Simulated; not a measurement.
The system is CsFe2As2.

```
Cs As Fe
1.0
    -1.83584    1.83584    8.00644
     1.83584   -1.83584    8.00644
     1.83584    1.83584   -8.00644
Cs As Fe
1 2 2
Cartesian
  0.0000 0.0000 0.0000
  0.0000 0.0000 5.5143
  0.0000 0.0000 10.4986
  1.8358 0.0000 4.0032
  0.0000 1.8358 4.0032
```

The cell is a database's computed one.

Base run:

| Item | Value |
| --- | --- |
| Program | unnamed code |
| Functional | PBE |
| Potentials or basis | built-in PAW |
| Cutoff | 420 eV (not typed: the program's choice for these potentials) |
| k mesh | 9 × 9 × 9 |
| Occupations | fermi-dirac, width 0.05 eV |
| Spin | collinear spin, ferromagnetic start |
| Starting moments | [0.0, 0.0, 0.0, 6.0, 6.0] μB |
| Fixed moment | 12 μB |

Its results: pressure 27.1 GPa; site moments Cs +0.37; As +0.62; Fe +3.67 μB; largest force 4.513 eV/Å.

**Question.** The run is repeated on the same cell with these changes: fixed moment from 12 μB to 4.5 μB; moments at the start from [0.0, 0.0, 0.0, 6.0, 6.0] to [0.0, 0.0, 0.0, 2.25, 2.25]. What comes out?

**Answer.** Pressure 4.3 GPa; site moments Cs +0.03; As -0.03; Fe +2.15 μB; largest force 0.653 eV/Å.

Caveats: the total moment is fixed, so each spin has its own Fermi level; only a ferromagnetic start was run, and an antiferromagnetic order may lie lower in energy; the thresholds are loose for stress; forces of over 1 eV/Å show positions far from the minimum, so gaps and moduli don't describe the material at rest (some runs).

Of two timed runs behind this (PBE single point; inputs of 5 atoms), the shorter needed 32 s of wall time and the longer 37 s, on 2 threads of Arm Neoverse V1. Launch command: `dft run input.yaml --threads 2 --pin off --max-ram 5632MiB --backend cpu --events-out ev --progress --plain --runs-dir out`. The hosts were shared, so the times are rough. The program was a development build.
